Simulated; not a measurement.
ThSi2:

```
Th Si
1.0
    -2.06300    2.06300    7.17300
     2.06300   -2.06300    7.17300
     2.06300    2.06300   -7.17300
Th Si
2 4
Direct
  0.75000 0.25000 0.50000
  0.00000 0.00000 0.00000
  0.58350 0.58350 0.00000
  0.33350 0.83350 0.50000
  0.16650 0.66650 0.50000
  0.41650 0.41650 0.00000
```

Base run:

| Property | Result |
| --- | --- |
| Program | unnamed code |
| Functional | LDA |
| Potentials or basis | built-in PAW |
| Cutoff | 420 eV |
| Density cutoff | 1680 eV |
| k mesh | 7 × 7 × 7 |
| Occupations | fermi-dirac, width 0.05 eV |
| Spin | no spin polarisation |
| Hubbard terms | Th f U = 6 eV |

Its results: band gap on the k mesh none (metal or under the smearing width); pressure 0.2 GPa; largest force 0.020 eV/Å.

Q: The run is repeated on the same cell with these changes: hubbard terms from Th f U = 6 eV to Th f U = 2 eV. What comes out?

A: Band gap on the k mesh none (metal or under the smearing width); pressure -2.6 GPa; largest force 0.025 eV/Å.

Caveats: the magnetic or orbital state may not be the lowest; spin-orbit coupling is left out, which moves the levels of the heavy elements; U without spin polarisation on a metal has little footing; the PAW data sets come from PBE, with cores solved anew for the run's functional, which leaves a small shift of forces and pressure; the U is typed as a test and isn't derived for this compound.

Not every run made on this cell is shown here.

Timing: of two timed runs behind this (LDA+U single point; inputs of 6 atoms), the shorter took 7.7 s of wall time and the longer 8.8 s, on 2 threads of Arm Neoverse V2. Launch command: `dft run input.yaml --threads 2 --pin off --max-ram 5632MiB --backend cpu --events-out ev --progress --plain --runs-dir out`. The hosts were shared, and the program was a development build.
